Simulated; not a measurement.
## NbB2: the effect of target pressure

Crystal: NbB2.

```
Nb B
1.0
     3.08600    0.00000    0.00000
    -1.54300    2.67255    0.00000
     0.00000    0.00000    3.30600
Nb B
1 2
Direct
  0.00000 0.00000 0.00000
  0.66667 0.33333 0.50000
  0.33333 0.66667 0.50000
```

Alike in all runs:

* Program: an electronic-structure code
* Task: relaxation of cell and atoms
* Functional: r2SCAN
* Potentials or basis: built-in PAW
* Cutoff: 500 eV (not typed: the program's choice for these potentials)
* k mesh: 10 × 10 × 8
* Occupations: fermi-dirac, width 0.05 eV
* Spin: no spin polarisation

Each run relaxes the cell or the atoms first.

```tsv
target pressure	relaxed volume (Å³/atom)
0 GPa	9.23
2 GPa	9.17
5 GPa	9.08
10 GPa	8.94
20 GPa	8.69
30 GPa	?
```

Problem. What does the run with target pressure 30 GPa give?

Solution. Relaxed volume 8.47 Å³/atom.

Worked out: In Murnaghan's law V^(-B') rises as a straight line in P. The other rows fit best with B' = 4.0, V0 = 9.23 Å³/atom and B0 = 293 GPa, which gives 8.47 Å³/atom at 30 GPa, against the run's 8.47.

Caveats: the plane-wave basis is chosen anew once the cell has moved, so the energies of steps on either side of that aren't comparable; the PAW data sets come from PBE, with cores solved anew for the run's functional, which leaves a small shift of forces and pressure.

Cost: 6 timed runs behind this (r2SCAN cell relaxation; inputs of 3 atoms) needed 8.6 to 13 s of wall time each (median 10 s), on 2 threads of Arm Neoverse V1. Launch command: `dft run input.yaml --threads 2 --pin off --max-ram 5632MiB --backend cpu --events-out ev --progress --plain --runs-dir out`. The hosts were shared with other jobs. The program was a development build.
